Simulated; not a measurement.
A run on TiAl2O5 (Cmcm) from a database structure left the output below. Cell and atoms come from a relaxation with r2SCAN.

The cell given to it:
```
CELL_PARAMETERS angstrom
1.79593 -4.67324 0.00000
1.79593 4.67324 0.00000
0.00000 0.00000 9.67036
ATOMIC_POSITIONS crystal
Ti 0.31594 0.68406 0.75000
Ti 0.68406 0.31594 0.25000
Al 0.35949 0.64051 0.44426
Al 0.64051 0.35949 0.55574
Al 0.35949 0.64051 0.05574
Al 0.64051 0.35949 0.94426
O 0.18749 0.81251 0.56650
O 0.81251 0.18749 0.43350
O 0.81251 0.18749 0.06650
O 0.18749 0.81251 0.93350
O 0.45550 0.54450 0.61701
O 0.54450 0.45550 0.38299
O 0.73592 0.26408 0.75000
O 0.26408 0.73592 0.25000
O 0.45550 0.54450 0.88299
O 0.54450 0.45550 0.11701
```

The log, with set-up remarks and timings taken out:
```
scf.n_extra_bands = 8 over 48 filled bands (N_el = 96.0): the run solves 56 bands
Functional definition: PBE0
Crystal: 16 atoms, lattice volume = 162.323 Å³
Basis set: ecut = 420 eV, 3153 PW (Γ)
Bands: 56, of which v1, the nominal top of the filled ones, is band 48 counted from 1 (47 counted from 0)
Symmetry: 8 space group operations
Space group: Cmcm (ITA 63)
k-points: 14 of 32
[warm-up without exact exchange]
SCF 1 stopped early in 5 iterations: F = -12846.874285 eV  dr2 = 7.43e-5
[exact exchange on]
Exchange kernel: α = 0.2500, full range, Wigner–Seitz truncation, v(0) = 10207.8898 eV·Å³, q-mesh 4×4×2
SCF 2 stopped early in 7 iterations: F = -12848.748933 eV  dr2 = 7.38e-6
hybrid outer 1: dexx = +8.483e-2 eV, tail = 1.93e-4 eV
SCF 3 converged in 7 iterations: F = -12848.748164 eV  dr2 = 7.29e-9
hybrid outer 2: dexx = +7.104e-6 eV, tail = 9.22e-8 eV, Δε = 3.67e-3 eV, ΔF = 2.18e-2 eV/Å
SCF 4 converged in 3 iterations: F = -12848.748164 eV  dr2 = 1.83e-9
hybrid outer 3: dexx = +5.152e-9 eV, tail = 3.86e-9 eV, Δε = 2.01e-4 eV, ΔF = 1.57e-4 eV/Å
Free energy (F): -12848.748164 eV
Fermi energy:    5.388140 eV
--- Per-component energies (eV) ---
  E_band       = -697.324096
  E_kinetic    = 2441.064691
  E_local      = -6124.487346
  E_nonlocal   = 503.686130
  E_hartree    = 2371.845045
  E_xc         = -855.770072
  E_vxc        = -1021.936429
  E_exx        = -333.364627
  E_paw        = -5462.525394
  E_vpaw       = -572.638391
  E_ewald      = -5388.457124
  E_core_change = -0.764480
--- Forces (eV/Å), atoms counted from 1 ---
  atom   1  Ti      0.00000    -0.21687      0.00000
  atom   2  Ti      0.00000      0.21687      0.00000
  atom   3  Al      0.00000    -0.06176      0.06383
  atom   4  Al      0.00000      0.06176    -0.06383
  atom   5  Al      0.00000    -0.06176    -0.06383
  atom   6  Al      0.00000      0.06176      0.06383
  atom   7  O       0.00000    -0.12679      0.10324
  atom   8  O       0.00000      0.12679    -0.10324
  atom   9  O       0.00000      0.12679      0.10324
  atom  10  O       0.00000    -0.12679    -0.10324
  atom  11  O       0.00000      0.22515      0.15050
  atom  12  O       0.00000    -0.22515    -0.15050
  atom  13  O       0.00000    -0.13981      0.00000
  atom  14  O       0.00000      0.13981      0.00000
  atom  15  O       0.00000      0.22515    -0.15050
  atom  16  O       0.00000    -0.22515      0.15050
--- Stress (GPa, compression-positive) ---
       -0.995041       0.000000       0.000000
        0.000000      -1.819836       0.000000
        0.000000       0.000000      -1.795302
  P = ⅓ Tr σ = -1.5367 GPa (-15.367 kbar)
--- Band table (eV; the first three rows and the last of 14) ---
  k-point 0: bands = […, 4.3029, 4.3454, 4.4030, 4.8938, 5.0378, 5.3881, 11.1701, 11.1922, 11.2965, 11.5603, …]
  k-point 1: bands = […, 4.3314, 4.3314, 4.5928, 4.5928, 5.0205, 5.0205, 11.1809, 11.1809, 11.4286, 11.4286, …]
  k-point 2: bands = […, 4.5446, 4.5495, 4.5977, 4.7238, 4.7831, 5.1261, 11.3425, 11.3543, 11.5068, 11.5480, …]
  k-point 13: bands = […, 4.2892, 4.2892, 4.3221, 4.3221, 4.7591, 4.7591, 11.0098, 11.0098, 11.5394, 11.5394, …]
```

Levels at the listed points, from bands.tsv (eV from the Fermi energy, bands near the gap, counted from 0):
```tsv
# k_distance	band_43	band_44	band_45	band_46	band_47	band_48	band_49	band_50	band_51
# fermi_ev = 5.388140
# [0, 0, 0] at k_distance = 0.000000
# [-0.5, 0.5, 0] at k_distance = 0.672251
# [-0.2869217139, 0.7130782861, 0] at k_distance = 1.417721
# [0.2869217139, 0.2869217139, 0] at k_distance = 2.137904
# [0, 0, 0.5] at k_distance = 3.192981
# [0.2869217139, 0.2869217139, 0.5] at k_distance = 4.196796
# [-0.2869217139, 0.7130782861, 0.5] at k_distance = 4.916980
# [-0.5, 0.5, 0.5] at k_distance = 5.662450
# [0, 0.5, 0] at k_distance = 6.654175
# [-0.05, 0.05, 0] at k_distance = 7.569220
# levels_relative_to = fermi_ev
0.000	-1.043	-0.985	-0.494	-0.350	0.000	5.782	5.804	5.908	6.172
0.672	-1.280	-1.110	-1.021	-0.939	-0.435	5.521	5.738	6.057	6.271
1.418	-0.867	-0.852	-0.754	-0.524	-0.443	5.840	5.960	6.001	6.176
2.138	-0.867	-0.852	-0.754	-0.524	-0.443	5.840	5.960	6.001	6.176
3.193	-1.057	-0.795	-0.795	-0.368	-0.368	5.793	5.793	6.040	6.040
4.197	-1.020	-0.841	-0.841	-0.449	-0.449	5.966	5.966	5.990	5.990
4.917	-1.020	-0.841	-0.841	-0.449	-0.449	5.966	5.966	5.990	5.990
5.662	-1.099	-1.066	-1.066	-0.629	-0.629	5.622	5.622	6.151	6.151
6.654	-1.016	-0.923	-0.614	-0.538	-0.379	5.698	5.860	6.011	6.135
7.569	-1.037	-0.994	-0.521	-0.356	-0.015	5.769	5.809	5.908	6.177
```
In order the rows are Γ, Y, C₀, Σ₀, Z, A₀, E₀, T, S, Γ–Y (0.10).

**Question.** Which of these blocks stood in the input: relax, gw, phonons, dielectric, magnetization (spin_orbit)?

**Answer.** None of them. A single point prints forces and stress when the output block asks for them.

**Question.** Which k mesh was typed?

**Answer.** 4×4×2, Γ-centred.

**Question.** How were the bands filled?

**Answer.** Fixed occupations.

**Question.** It ran on 1 × NVIDIA H100 80GB HBM3 with 2 threads of AMD EPYC 7R13 Processor (Zen 3), on a shared host, load about 0.8 per core. About how long did it take, and what peak of host memory did it reach?

**Answer.** About 89 s, with a peak of 2.7 GiB.

Calculated for a static, non-magnetic cell.

The stress of a hybrid is loosely converged in these runs.

The meshes of the hybrids are coarse, so their gaps aren't converged to the digits shown.
